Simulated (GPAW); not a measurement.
# InPd (Pm-3m) in GPAW: further runs

Aim: see how the results for InPd move with the level of theory and the settings. Levels: BLYP, PBE. Tasks: relaxation of cell and atoms, single point.

All numbers are computed with GPAW 26.7.0; they aren't measurements. Logs are shortened: lines on timing, memory, paths and dates and some standing lists are left out, and cuts for length are marked. The log counts tension as positive stress, the text compression.

### Step 1. The crystal as given

Symmetry: Pm-3m, No. 221, cubic system. Conventional cell: a = 3.272 Å, b = 3.272 Å, c = 3.272 Å, α = 90.00°, β = 90.00°, γ = 90.00°. In (site symmetry m-3m) has 8 Pd at 2.83 Å as nearest neighbours. Pd (site symmetry m-3m) is surrounded by 8 In at 2.83 Å.

The cell comes from a database or a generator and needn't be the stable form of this composition.

### Step 2. Relaxation of cell and atoms, BLYP

run.py

```python
from ase.filters import FrechetCellFilter
from ase.io import read, write
from ase.optimize import BFGS
from gpaw import GPAW, PW, setup_paths

setup_paths.insert(0, '.')

atoms = read('POSCAR')

calc = GPAW(mode=PW(600),
            xc='BLYP',
            kpts={'size': (8, 8, 8), 'gamma': True},
            occupations={'name': 'fermi-dirac', 'width': 0.05},
            nbands=26,
            convergence={'density': 1e-05, 'forces': 0.0001},
            eigensolver='davidson',
            maxiter=150,
            txt='gpaw.txt')
atoms.calc = calc
opt = BFGS(FrechetCellFilter(atoms), trajectory='relax.traj', logfile='-')
done = opt.run(fmax=0.02, steps=60)
calc.write('gs.gpw')
write('result.traj', atoms)
print('Converged:', done)
print('Cell:', atoms.cell.cellpar().round(4))
print('Volume:', round(atoms.get_volume(), 4))
print(atoms.get_scaled_positions().round(5))
```

POSCAR

```
InPd
1.0
    3.2718847800      0.0000000000      0.0000000000
    0.0000000000      3.2718847800      0.0000000000
    0.0000000000      0.0000000000      3.2718847800
In Pd
1 1
Direct
    0.0000000000      0.0000000000      0.0000000000
    0.5000000000      0.5000000000      0.5000000000
```

Potentials or basis: PAW data sets generated in the run's folder for this functional, pw.

The run is started by

```sh
$ gpaw-setup -f BLYP In Pd
$ OMP_NUM_THREADS=1 python run.py
```

gpaw.txt:

```text
__  _  _
 | _ |_)|_||  |
 |__||  | ||/\| - 26.7.0

Input parameters:
  mode=PW(ecut=600.0),
  convergence={'density': 1e-05, 'forces': 0.0001},
  eigensolver=Davidson(niter=2),
  kpts=MonkhorstPack(size=(8, 8, 8), gamma=True),
  maxiter=150,
  nbands=26,
  occupations=Occupations(name='fermi-dirac', width=0.05),
  xc=XC(name='BLYP')

Diagonalizing LCAO Hamiltonian
Converting LCAO to pw mode
   .-------.
  /|       |
 * |       |
 | |  Pd   |
 | .-------.
 |/       /
 In------*

Atoms  # Å, Bohr magnetons
|   | symbol |        x |        y |        z |    initial magnetic moments |
|---|--------|----------|----------|----------|-----------------------------|
| 0 |     In | 0.000000 | 0.000000 | 0.000000 | ( 0.0000,  0.0000,  0.0000) |
| 1 |     Pd | 1.635942 | 1.635942 | 1.635942 | ( 0.0000,  0.0000,  0.0000) |

Unit cell  # Å
| periodic |        x |        y |        z |  lengths |    angles |
|----------|----------|----------|----------|----------|-----------|
|      yes | 3.271885 | 0.000000 | 0.000000 | 3.271885 | 90.000000 |
|      yes | 0.000000 | 3.271885 | 0.000000 | 3.271885 | 90.000000 |
|      yes | 0.000000 | 0.000000 | 3.271885 | 3.271885 | 90.000000 |

Number of symmetries: 48
Symmetry operations  # r_c * U_cc + t_c -> r_c
|    | kind |            matrix            |
|----|------|------------------------------|
|  0 |  E   |  1, 0, 0,  0, 1, 0,  0, 0, 1 |
|  1 |  σ   |  1, 0, 0,  0, 1, 0,  0, 0,-1 |
|  2 |  σ   |  1, 0, 0,  0, 0, 1,  0, 1, 0 |
|  3 |  C4  |  1, 0, 0,  0, 0, 1,  0,-1, 0 |
|  4 |  C4  |  1, 0, 0,  0, 0,-1,  0, 1, 0 |
|  5 |  σ   |  1, 0, 0,  0, 0,-1,  0,-1, 0 |
|  6 |  σ   |  1, 0, 0,  0,-1, 0,  0, 0, 1 |
|  7 |  C2  |  1, 0, 0,  0,-1, 0,  0, 0,-1 |
|  8 |  σ   |  0, 1, 0,  1, 0, 0,  0, 0, 1 |
|  9 |  C2  |  0, 1, 0,  1, 0, 0,  0, 0,-1 |
| 10 |  C3  |  0, 1, 0,  0, 0, 1,  1, 0, 0 |
| 11 |  S6  |  0, 1, 0,  0, 0, 1, -1, 0, 0 |
| 12 |  S6  |  0, 1, 0,  0, 0,-1,  1, 0, 0 |
| 13 |  C3  |  0, 1, 0,  0, 0,-1, -1, 0, 0 |
| 14 |  C4  |  0, 1, 0, -1, 0, 0,  0, 0, 1 |
| 15 |  S4  |  0, 1, 0, -1, 0, 0,  0, 0,-1 |
| 16 |  C3  |  0, 0, 1,  1, 0, 0,  0, 1, 0 |
| 17 |  S6  |  0, 0, 1,  1, 0, 0,  0,-1, 0 |
| 18 |  σ   |  0, 0, 1,  0, 1, 0,  1, 0, 0 |
| 19 |  C4  |  0, 0, 1,  0, 1, 0, -1, 0, 0 |
| 20 |  C2  |  0, 0, 1,  0,-1, 0,  1, 0, 0 |
| 21 |  S4  |  0, 0, 1,  0,-1, 0, -1, 0, 0 |
[... 150 lines left out ...]
xc functional:
  name: BLYP with 2 nearest neighbor stencil

convergence criteria:
- Maximum integral of absolute [dens]ity change: 1e-05 electrons / valence electron
- Maximum change in the atomic [forces] across last 2 cycles: 0.0001 eV/Ang OR
Maximum error relative to the maximum force is below inf
- Maximum [total energy] change in last 3 cyles: 0.0005 eV / valence electron
- Maximum integral of absolute [eigenst]ate change: 4e-08 eV^2 / valence electron
maximum number of iterations: 150

SCF iterations
|iter     | |      energy | eigst |  dens |force |
|---------|-|-------------|-------|-------|------|
|iter:   1| |   -7.100013 | +0.19 |       |      |
|iter:   2| |   -6.664882 | -1.90 | -1.13 |      |
|iter:   3| |   -5.883286 | -1.41 | -1.20 |      |
|iter:   4| |   -5.858889 | -3.21 | -1.88 |      |
|iter:   5| |   -5.848258 | -3.35 | -1.99 |      |
|iter:   6| |   -5.848034c| -3.96 | -2.66 |      |
|iter:   7| |   -5.848042c| -4.96 | -3.57 |      |
|iter:   8| |   -5.848049c| -5.56 | -3.97 |      |
|iter:   9| |   -5.848049c| -6.26 | -4.62 |      |
|iter:  10| |   -5.848049c| -6.73 | -4.81 |      |
|iter:  11| |   -5.848049c| -7.50c| -5.36c|      |
|iter:  12| |   -5.848049c| -8.12c| -5.92c|-22.33c|

Converged in 12 steps
Energy contributions relative to reference atoms: (reference = -297235.074911)

Energy contributions:
  Kinetic:          22.353819
  Coulomb:         -22.776867
  Zero:             -0.163688
  External:          0.000000
  Xc:               -5.255967
  Entropy:          -0.010691
  Spinorbit:         0.000000
  ----------------------------
  Free energy:      -5.853394
  Extrapolated:     -5.848049
[... 28 lines left out ...]
No gap
No difference between direct/indirect transitions

Stress tensor  # eV/Ang^3
|         x |         y |         z |
|-----------|-----------|-----------|
| -0.069760 |  0.000000 |  0.000000 |
|  0.000000 | -0.069760 |  0.000000 |
|  0.000000 |  0.000000 | -0.069760 |

Forces  # eV/Ang
|        x |       y |        z |
|----------|---------|----------|
|  0.00000 | 0.00000 |  0.00000 |  # In   0
| -0.00000 | 0.00000 | -0.00000 |  # Pd   1

Interpolating wave functions to new cell

            Pd

       In

Atoms  # Å, Bohr magnetons
|   | symbol |        x |        y |        z |    initial magnetic moments |
|---|--------|----------|----------|----------|-----------------------------|
| 0 |     In | 0.000000 | 0.000000 | 0.000000 | ( 0.0000,  0.0000,  0.0000) |
| 1 |     Pd | 1.650281 | 1.650281 | 1.650281 | ( 0.0000,  0.0000,  0.0000) |

Unit cell  # Å
| periodic |         x |         y |        z |  lengths |    angles |
|----------|-----------|-----------|----------|----------|-----------|
|      yes |  3.300562 | -0.000000 | 0.000000 | 3.300562 | 90.000000 |
|      yes | -0.000000 |  3.300562 | 0.000000 | 3.300562 | 90.000000 |
|      yes |  0.000000 |  0.000000 | 3.300562 | 3.300562 | 90.000000 |

Number of symmetries: 48
Symmetry operations  # r_c * U_cc + t_c -> r_c
|    | kind |            matrix            |
|----|------|------------------------------|
|  0 |  E   |  1, 0, 0,  0, 1, 0,  0, 0, 1 |
|  1 |  σ   |  1, 0, 0,  0, 1, 0,  0, 0,-1 |
|  2 |  σ   |  1, 0, 0,  0, 0, 1,  0, 1, 0 |
|  3 |  C4  |  1, 0, 0,  0, 0, 1,  0,-1, 0 |
|  4 |  C4  |  1, 0, 0,  0, 0,-1,  0, 1, 0 |
|  5 |  σ   |  1, 0, 0,  0, 0,-1,  0,-1, 0 |
|  6 |  σ   |  1, 0, 0,  0,-1, 0,  0, 0, 1 |
|  7 |  C2  |  1, 0, 0,  0,-1, 0,  0, 0,-1 |
|  8 |  σ   |  0, 1, 0,  1, 0, 0,  0, 0, 1 |
|  9 |  C2  |  0, 1, 0,  1, 0, 0,  0, 0,-1 |
| 10 |  C3  |  0, 1, 0,  0, 0, 1,  1, 0, 0 |
| 11 |  S6  |  0, 1, 0,  0, 0, 1, -1, 0, 0 |
| 12 |  S6  |  0, 1, 0,  0, 0,-1,  1, 0, 0 |
| 13 |  C3  |  0, 1, 0,  0, 0,-1, -1, 0, 0 |
| 14 |  C4  |  0, 1, 0, -1, 0, 0,  0, 0, 1 |
| 15 |  S4  |  0, 1, 0, -1, 0, 0,  0, 0,-1 |
| 16 |  C3  |  0, 0, 1,  1, 0, 0,  0, 1, 0 |
| 17 |  S6  |  0, 0, 1,  1, 0, 0,  0,-1, 0 |
| 18 |  σ   |  0, 0, 1,  0, 1, 0,  1, 0, 0 |
| 19 |  C4  |  0, 0, 1,  0, 1, 0, -1, 0, 0 |
| 20 |  C2  |  0, 0, 1,  0,-1, 0,  1, 0, 0 |
| 21 |  S4  |  0, 0, 1,  0,-1, 0, -1, 0, 0 |
[... 219 lines left out ...]
No gap
No difference between direct/indirect transitions

Stress tensor  # eV/Ang^3
|         x |         y |         z |
|-----------|-----------|-----------|
| -0.048735 |  0.000000 |  0.000000 |
|  0.000000 | -0.048735 |  0.000000 |
|  0.000000 |  0.000000 | -0.048735 |

Forces  # eV/Ang
|        x |        y |        z |
|----------|----------|----------|
| -0.00000 | -0.00000 | -0.00000 |  # In   0
|  0.00000 |  0.00000 |  0.00000 |  # Pd   1

Interpolating wave functions to new cell

            Pd

       In

Atoms  # Å, Bohr magnetons
|   | symbol |         x |        y |        z |    initial magnetic moments |
|---|--------|-----------|----------|----------|-----------------------------|
| 0 |     In | -0.000000 | 0.000000 | 0.000000 | ( 0.0000,  0.0000,  0.0000) |
| 1 |     Pd |  1.687199 | 1.687199 | 1.687199 | ( 0.0000,  0.0000,  0.0000) |

Unit cell  # Å
| periodic |        x |        y |        z |  lengths |    angles |
|----------|----------|----------|----------|----------|-----------|
|      yes | 3.374398 | 0.000000 | 0.000000 | 3.374398 | 90.000000 |
|      yes | 0.000000 | 3.374398 | 0.000000 | 3.374398 | 90.000000 |
|      yes | 0.000000 | 0.000000 | 3.374398 | 3.374398 | 90.000000 |

Number of symmetries: 48
Symmetry operations  # r_c * U_cc + t_c -> r_c
|    | kind |            matrix            |
|----|------|------------------------------|
|  0 |  E   |  1, 0, 0,  0, 1, 0,  0, 0, 1 |
|  1 |  σ   |  1, 0, 0,  0, 1, 0,  0, 0,-1 |
|  2 |  σ   |  1, 0, 0,  0, 0, 1,  0, 1, 0 |
|  3 |  C4  |  1, 0, 0,  0, 0, 1,  0,-1, 0 |
|  4 |  C4  |  1, 0, 0,  0, 0,-1,  0, 1, 0 |
|  5 |  σ   |  1, 0, 0,  0, 0,-1,  0,-1, 0 |
|  6 |  σ   |  1, 0, 0,  0,-1, 0,  0, 0, 1 |
|  7 |  C2  |  1, 0, 0,  0,-1, 0,  0, 0,-1 |
|  8 |  σ   |  0, 1, 0,  1, 0, 0,  0, 0, 1 |
|  9 |  C2  |  0, 1, 0,  1, 0, 0,  0, 0,-1 |
| 10 |  C3  |  0, 1, 0,  0, 0, 1,  1, 0, 0 |
| 11 |  S6  |  0, 1, 0,  0, 0, 1, -1, 0, 0 |
| 12 |  S6  |  0, 1, 0,  0, 0,-1,  1, 0, 0 |
| 13 |  C3  |  0, 1, 0,  0, 0,-1, -1, 0, 0 |
| 14 |  C4  |  0, 1, 0, -1, 0, 0,  0, 0, 1 |
| 15 |  S4  |  0, 1, 0, -1, 0, 0,  0, 0,-1 |
| 16 |  C3  |  0, 0, 1,  1, 0, 0,  0, 1, 0 |
| 17 |  S6  |  0, 0, 1,  1, 0, 0,  0,-1, 0 |
| 18 |  σ   |  0, 0, 1,  0, 1, 0,  1, 0, 0 |
| 19 |  C4  |  0, 0, 1,  0, 1, 0, -1, 0, 0 |
| 20 |  C2  |  0, 0, 1,  0,-1, 0,  1, 0, 0 |
| 21 |  S4  |  0, 0, 1,  0,-1, 0, -1, 0, 0 |
[... 220 lines left out ...]
No gap
No difference between direct/indirect transitions

Stress tensor  # eV/Ang^3
|         x |         y |         z |
|-----------|-----------|-----------|
| -0.007521 |  0.000000 |  0.000000 |
|  0.000000 | -0.007521 |  0.000000 |
|  0.000000 |  0.000000 | -0.007521 |

Forces  # eV/Ang
|        x |       y |        z |
|----------|---------|----------|
|  0.00000 | 0.00000 |  0.00000 |  # In   0
| -0.00000 | 0.00000 | -0.00000 |  # Pd   1

Interpolating wave functions to new cell

            Pd

       In

Atoms  # Å, Bohr magnetons
|   | symbol |         x |        y |        z |    initial magnetic moments |
|---|--------|-----------|----------|----------|-----------------------------|
| 0 |     In | -0.000000 | 0.000000 | 0.000000 | ( 0.0000,  0.0000,  0.0000) |
| 1 |     Pd |  1.694587 | 1.694587 | 1.694587 | ( 0.0000,  0.0000,  0.0000) |

Unit cell  # Å
| periodic |         x |         y |         z |  lengths |    angles |
|----------|-----------|-----------|-----------|----------|-----------|
|      yes |  3.389173 | -0.000000 | -0.000000 | 3.389173 | 90.000000 |
|      yes | -0.000000 |  3.389173 | -0.000000 | 3.389173 | 90.000000 |
|      yes |  0.000000 | -0.000000 |  3.389173 | 3.389173 | 90.000000 |

Number of symmetries: 48
Symmetry operations  # r_c * U_cc + t_c -> r_c
|    | kind |            matrix            |
|----|------|------------------------------|
|  0 |  E   |  1, 0, 0,  0, 1, 0,  0, 0, 1 |
|  1 |  σ   |  1, 0, 0,  0, 1, 0,  0, 0,-1 |
|  2 |  σ   |  1, 0, 0,  0, 0, 1,  0, 1, 0 |
|  3 |  C4  |  1, 0, 0,  0, 0, 1,  0,-1, 0 |
|  4 |  C4  |  1, 0, 0,  0, 0,-1,  0, 1, 0 |
|  5 |  σ   |  1, 0, 0,  0, 0,-1,  0,-1, 0 |
|  6 |  σ   |  1, 0, 0,  0,-1, 0,  0, 0, 1 |
|  7 |  C2  |  1, 0, 0,  0,-1, 0,  0, 0,-1 |
|  8 |  σ   |  0, 1, 0,  1, 0, 0,  0, 0, 1 |
|  9 |  C2  |  0, 1, 0,  1, 0, 0,  0, 0,-1 |
| 10 |  C3  |  0, 1, 0,  0, 0, 1,  1, 0, 0 |
| 11 |  S6  |  0, 1, 0,  0, 0, 1, -1, 0, 0 |
| 12 |  S6  |  0, 1, 0,  0, 0,-1,  1, 0, 0 |
| 13 |  C3  |  0, 1, 0,  0, 0,-1, -1, 0, 0 |
| 14 |  C4  |  0, 1, 0, -1, 0, 0,  0, 0, 1 |
| 15 |  S4  |  0, 1, 0, -1, 0, 0,  0, 0,-1 |
| 16 |  C3  |  0, 0, 1,  1, 0, 0,  0, 1, 0 |
| 17 |  S6  |  0, 0, 1,  1, 0, 0,  0,-1, 0 |
| 18 |  σ   |  0, 0, 1,  0, 1, 0,  1, 0, 0 |
| 19 |  C4  |  0, 0, 1,  0, 1, 0, -1, 0, 0 |
| 20 |  C2  |  0, 0, 1,  0,-1, 0,  1, 0, 0 |
| 21 |  S4  |  0, 0, 1,  0,-1, 0, -1, 0, 0 |
[... 218 lines left out ...]
No gap
No difference between direct/indirect transitions

Stress tensor  # eV/Ang^3
|         x |         y |         z |
|-----------|-----------|-----------|
| -0.000549 | -0.000000 |  0.000000 |
| -0.000000 | -0.000549 |  0.000000 |
|  0.000000 |  0.000000 | -0.000549 |

Forces  # eV/Ang
|        x |        y |       z |
|----------|----------|---------|
| -0.00000 | -0.00000 | 0.00000 |  # In   0
|  0.00000 |  0.00000 | 0.00000 |  # Pd   1

# Writing to gs.gpw (mode='')
```

It took 54 s on 1 thread of Arm Neoverse V2, shared host; peak memory 0.22 GiB.

Results:

- Free energy: -5.9777 eV
- Relaxed volume: 19.46 Å³/atom
- Relaxed cell: a = 3.389 Å, b = 3.389 Å, c = 3.389 Å, α = 90.00°, β = 90.00°, γ = 90.00°
- Space group after relaxing (to 0.05 Å): Pm-3m (No. 221)
- Energy gained by relaxing: 62.2 meV/atom
- Ionic steps: 4
- Pressure after relaxing: 0.1 GPa
- Band gap on the k mesh: none (metal or under the smearing width)

The path:
| step | energy change (eV) | largest force (eV/Å) | pressure (GPa) | volume (Å³) |
| --- | --- | --- | --- | --- |
| 1 | 0.0000 | 0.0000 | 11.18 | 35.03 |
| 2 | -0.0545 | 0.0000 | 7.81 | 35.96 |
| 3 | -0.1220 | 0.0000 | 1.21 | 38.42 |
| 4 | -0.1244 | 0.0000 | 0.09 | 38.93 |

Final structure:
```
CELL_PARAMETERS angstrom
3.38917 0.00000 0.00000
0.00000 3.38917 0.00000
0.00000 0.00000 3.38917
ATOMIC_POSITIONS crystal
In 0.00000 0.00000 0.00000
Pd 0.50000 0.50000 0.50000
```

Levels at points of the mesh, in eV from the Fermi level:
| k point | band 10 | band 11 | band 12 | band 13 | band 14 | band 15 | band 16 | band 17 | band 18 | band 19 |
| --- | --- | --- | --- | --- | --- | --- | --- | --- | --- | --- |
| (0.00, 0.00, 0.00) | -3.22 | -3.22 | -1.96 | -1.96 | -1.96 | 4.13 | 4.13 | 4.13 | 7.95 | 10.35 |
| (0.50, 0.00, 0.00) | -5.12 | -3.17 | -2.77 | -2.77 | -2.01 | -0.97 | 8.66 | 8.66 | 10.01 | 10.21 |
| (0.50, 0.50, 0.00) | -2.96 | -2.31 | -2.31 | -1.69 | -1.69 | -1.48 | 0.95 | 2.27 | 8.63 | 11.38 |
| (0.50, 0.50, 0.50) | -4.11 | -4.11 | -1.45 | -1.45 | -0.68 | 4.00 | 4.00 | 4.00 | 4.14 | 4.14 |

Caveat: the real-space grid changes only in steps as the cell moves.

### Step 3. Single point, PBE

run.py

```python
from ase.dft.bandgap import bandgap
from ase.io import read, write
from ase.units import GPa
from gpaw import GPAW, PW

atoms = read('InPd.xyz')

calc = GPAW(mode=PW(600),
            xc='PBE',
            kpts={'size': (8, 8, 8), 'gamma': True},
            occupations={'name': 'methfessel-paxton', 'order': 0, 'width': 0.012},
            nbands=26,
            convergence={'density': 1e-05, 'energy': 1e-05},
            maxiter=150,
            txt='gpaw.txt')
atoms.calc = calc
energy = atoms.get_potential_energy()
forces = atoms.get_forces()
stress = atoms.get_stress()
calc.write('gs.gpw')
write('result.traj', atoms)
print(f'Energy: {energy:.6f} eV')
print('Forces (eV/A):')
print(forces.round(4))
print('Stress (GPa):', (stress / GPa).round(3))
print('Fermi level:', round(calc.get_fermi_level(), 4), 'eV')
print(f'Gap: {bandgap(calc)[0]:.4f} eV, direct: {bandgap(calc, direct=True)[0]:.4f} eV')
```

InPd.xyz

```xyz
2
Lattice="3.2718847800 0.0000000000 0.0000000000 0.0000000000 3.2718847800 0.0000000000 0.0000000000 0.0000000000 3.2718847800" Properties=species:S:1:pos:R:3 pbc="T T T"
In     0.0000000000      0.0000000000      0.0000000000
Pd     1.6359423900      1.6359423900      1.6359423900
```

Potentials or basis: GPAW PAW data sets (gpaw-data 1.2.1), pw.

The run is started by

```sh
$ OMP_NUM_THREADS=1 python run.py
```

It took 14 s on 1 thread of Arm Neoverse V2, shared host; peak memory 0.16 GiB.

Results (log left out):

```
Free energy            : -7.6323 eV
Pressure               : 3.4 GPa
Band gap on the k mesh : none (metal or under the smearing width)
```

Levels at points of the mesh, in eV from the Fermi level:
```tsv
k point	band 12	band 13	band 14	band 15	band 16	band 17
(0.00, 0.00, 0.00)	-2.13	-2.13	-2.13	4.32	4.32	4.32
(0.50, 0.00, 0.00)	-3.12	-3.12	-2.21	-0.99	9.64	9.64
(0.50, 0.50, 0.00)	-2.54	-2.22	-2.22	-1.57	1.59	2.63
(0.50, 0.50, 0.50)	-1.53	-1.53	0.05	3.93	3.93	3.93
```

### Step 4. Single point, PBE

Changes to run.py since step 3:

```diff
@@ -5,3 +5,3 @@
 
-atoms = read('InPd.xyz')
+atoms = read('POSCAR')
 
@@ -10,3 +10,3 @@
             kpts={'size': (8, 8, 8), 'gamma': True},
-            occupations={'name': 'methfessel-paxton', 'order': 0, 'width': 0.012},
+            occupations={'name': 'methfessel-paxton', 'order': 0, 'width': 0.013000000000000001},
             nbands=26,
```

POSCAR is that of step 2.

The run is started by

```sh
$ OMP_NUM_THREADS=1 python run.py
```

Run time: 14 s. Hardware: 1 thread of Arm Neoverse V2, shared host; peak memory 0.16 GiB.

The run converged. Its results:

```yaml
Free_energy: -7.6324 eV
Pressure: 3.4 GPa
Band_gap_on_the_k_mesh: none (metal or under the smearing width)
```

Levels at points of the mesh, in eV from the Fermi level:
```
           k point  band 12  band 13  band 14  band 15  band 16  band 17
(0.00, 0.00, 0.00)    -2.13    -2.13    -2.13     4.32     4.32     4.32
(0.50, 0.00, 0.00)    -3.12    -3.12    -2.21    -0.99     9.64     9.64
(0.50, 0.50, 0.00)    -2.54    -2.22    -2.22    -1.57     1.59     2.63
(0.50, 0.50, 0.50)    -1.53    -1.53     0.05     3.93     3.93     3.93
```

### Step 5. Single point, PBE

Changes to run.py since step 4:

```diff
@@ -10,3 +10,3 @@
             kpts={'size': (8, 8, 8), 'gamma': True},
-            occupations={'name': 'methfessel-paxton', 'order': 0, 'width': 0.013000000000000001},
+            occupations={'name': 'methfessel-paxton', 'order': 0, 'width': 0.014},
             nbands=26,
```

POSCAR is that of step 4.

The run is started by

```sh
$ OMP_NUM_THREADS=1 python run.py
```

Wall time 14 s (1 thread of Arm Neoverse V2, shared host); peak memory 0.16 GiB.

Results (log left out):

| Property | Result |
| --- | --- |
| Free energy | -7.6324 eV |
| Pressure | 3.3 GPa |
| Band gap on the k mesh | none (metal or under the smearing width) |

Levels at points of the mesh, in eV from the Fermi level:
| k point | band 12 | band 13 | band 14 | band 15 | band 16 | band 17 |
| --- | --- | --- | --- | --- | --- | --- |
| (0.00, 0.00, 0.00) | -2.13 | -2.13 | -2.13 | 4.32 | 4.32 | 4.32 |
| (0.50, 0.00, 0.00) | -3.12 | -3.12 | -2.21 | -0.99 | 9.64 | 9.64 |
| (0.50, 0.50, 0.00) | -2.54 | -2.22 | -2.22 | -1.57 | 1.59 | 2.63 |
| (0.50, 0.50, 0.50) | -1.53 | -1.53 | 0.05 | 3.93 | 3.93 | 3.93 |

### Step 6. Overview

```tsv
task	level	potentials or basis	cell	smearing	eigensolver	optimizer	fmax	max steps	convergence	gap on the mesh (eV)	pressure (GPa)
relaxation of cell and atoms	BLYP	PAW data sets generated in the run's folder for this functional, pw	relaxed	fermi-dirac 0.05 eV	davidson	BFGS	0.02 eV/Å	60	density=1e-05 forces=0.0001	none	0.1
single point	PBE	GPAW PAW data sets (gpaw-data 1.2.1), pw	as given	gaussian 0.012 eV	-	-	-	-	-	none	3.4
single point	PBE	GPAW PAW data sets (gpaw-data 1.2.1), pw	as given	gaussian 0.013 eV	-	-	-	-	-	none	3.4
single point	PBE	GPAW PAW data sets (gpaw-data 1.2.1), pw	as given	gaussian 0.014 eV	-	-	-	-	-	none	3.3
```

Alike in all rows: no spin polarisation; k mesh 8 × 8 × 8; cutoff (eV) 600.

Caveats: the real-space grid changes only in steps as the cell moves (some runs).

Absolute energies hang on the potentials; compare differences alone.
